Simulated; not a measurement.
Ni3Pt, 4 atoms in the cell. Symmetry: Pm-3m, No. 221, cubic system. The conventional cell has a = 3.625 Å, b = 3.625 Å, c = 3.625 Å, α = 90.00°, β = 90.00°, γ = 90.00°. Pt (site symmetry m-3m) has 12 Ni at 2.56 Å as nearest neighbours. Around Ni (site symmetry 4/mmm) lie 4 Pt at 2.56 Å and 8 Ni at 2.56 Å. The cell comes from a database or a generator and needn't be the stable form of this composition.

| Property | Result |
| --- | --- |
| Program | unnamed code |
| Task | single point |
| Functional | PBEsol |
| Potentials or basis | all-electron LAPW, scalar-relativistic |
| Cutoff | 285 eV (chosen from the basis error) |
| Basis error allowed | 0.002 eV/atom |
| k mesh | 7 × 7 × 7 |
| Occupations | fermi-dirac, width 0.05 eV |
| Spin | collinear spin, antiferromagnetic start |
| Starting moments | [0.0, 1.0, -1.0, 1.0] μB |

Potentials or basis: all-electron LAPW, scalar-relativistic.

Launch:

```sh
$ dft run input.yaml --threads 4 --pin off --max-ram 12288MiB --backend cpu --events-out ev --progress --plain --runs-dir out
```

Hardware: 4 threads of Arm Neoverse V1, with other jobs on the host.

Estimate the wall time of this run.

Wall time 37 s on 4 threads of Arm Neoverse V1, on a shared host, peak memory 0.86 GiB. Counts: scf iterations 17, plane waves 485, k points 40, bands 60.
